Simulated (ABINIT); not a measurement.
A calculation with ABINIT 10.8.3 (patched build) of TiPt3 (ASE script, Cartesian positions):

The input run.py:

```python
import json, os
import numpy as np
from ase.units import GPa
from ase.calculators.abinit import Abinit, AbinitProfile
from ase.io import read

atoms = read('TiPt3.xyz')

profile = AbinitProfile(command='abinit', pp_paths=[os.path.abspath('pseudos')])
params = dict(
    pps='pawxml', xc='PBE',
    ecut=435.3822,
    pawecutdg=870.7644,
    pawxcdev=0,
    kptopt=1,
    ngkpt=[7, 7, 7],
    nshiftk=1,
    shiftk=[0.0, 0.0, 0.0],
    ixc=11,
    nband=26,
    occopt=3,
    tsmear=0.05,
    nstep=100,
    tolvrs=1e-09,
    prtwf=0,
    prtden=0,
)

atoms.calc = Abinit(profile=profile, directory='run', **params)
energy = atoms.get_potential_energy()
forces = atoms.get_forces()
stress = atoms.get_stress()
print(f'energy {energy:.6f} eV')
print('forces (eV/A)')
print(np.round(forces, 5))
print('stress (GPa, Voigt, tension positive)', np.round(stress / GPa, 4))
json.dump(dict(energy=energy, forces=forces.tolist(), stress=stress.tolist(), cell=atoms.cell.tolist(), frac=atoms.get_scaled_positions(wrap=False).tolist()), open('results.json', 'w'))
```

Contents of TiPt3.xyz:

```xyz
4
Lattice="3.8970000000 0.0000000000 0.0000000000 0.0000000000 3.8970000000 0.0000000000 0.0000000000 0.0000000000 3.8970000000" Properties=species:S:1:pos:R:3 pbc="T T T"
Pt     1.9485000000      1.9485000000      0.0000000000
Pt     1.9485000000      0.0000000000      1.9485000000
Pt     0.0000000000      1.9485000000      1.9485000000
Ti     0.0000000000      0.0000000000      0.0000000000
```

Potentials or basis: JTH PAW PBE v2.0.

Command:

```bash
$ python run.py
```

**Question.** Write the same calculation in another form: native input, structure from a POSCAR.

**Answer.** As run:

Contents of run.abi:

```
# Pseudopotentials
pp_dirpath "./"
pseudos "Pt.GGA_PBE-JTH.xml, Ti.GGA_PBE-JTH.xml"

# Structure
structure "poscar:POSCAR"
natom 4

# Plane-wave basis
ecut 435.382180 eV
pawecutdg 32.0
pawxcdev 0

# k points
kptopt 1
ngkpt 7 7 7
nshiftk 1
shiftk 0.0 0.0 0.0

# Exchange and correlation
ixc 11

# Bands and occupations
nband 26
occopt 3
tsmear 0.00183747

# SCF cycle
nstep 100
tolvrs 1.0e-9

# Output
iomode 3
prtwf 0
prtden 0
prteig 0
prtebands 0
```

File POSCAR:

```
TiPt3
1.0
    3.8970000000      0.0000000000      0.0000000000
    0.0000000000      3.8970000000      0.0000000000
    0.0000000000      0.0000000000      3.8970000000
Pt Ti
3 1
Direct
    0.5000000000      0.5000000000      0.0000000000  Pt
    0.5000000000      0.0000000000      0.5000000000  Pt
    0.0000000000      0.5000000000      0.5000000000  Pt
    0.0000000000      0.0000000000      0.0000000000  Ti
```

Potentials or basis: JTH PAW PBE v2.0.

Command:

```console
$ abinit run.abi > log 2>&1
```

Both were run:

|  | ASE script, Cartesian positions | native input, structure from a POSCAR |
| --- | --- | --- |
| Pressure | 10.6 GPa | 10.6 GPa |
| Band gap on the k mesh | none (metal or under the smearing width) | none (metal or under the smearing width) |
| Valence electrons inside the program's atomic spheres | Pt 8.76; Ti 10.14 | Pt 8.76; Ti 10.14 |

Keys that steer only the numerical path or the files written may differ.

Time and hardware: of two timed runs behind this (PBE single point; inputs of 4 atoms), the shorter needed 58 s of wall time and the longer 59 s, on one thread of Arm Neoverse V1. The hosts were shared with other jobs.
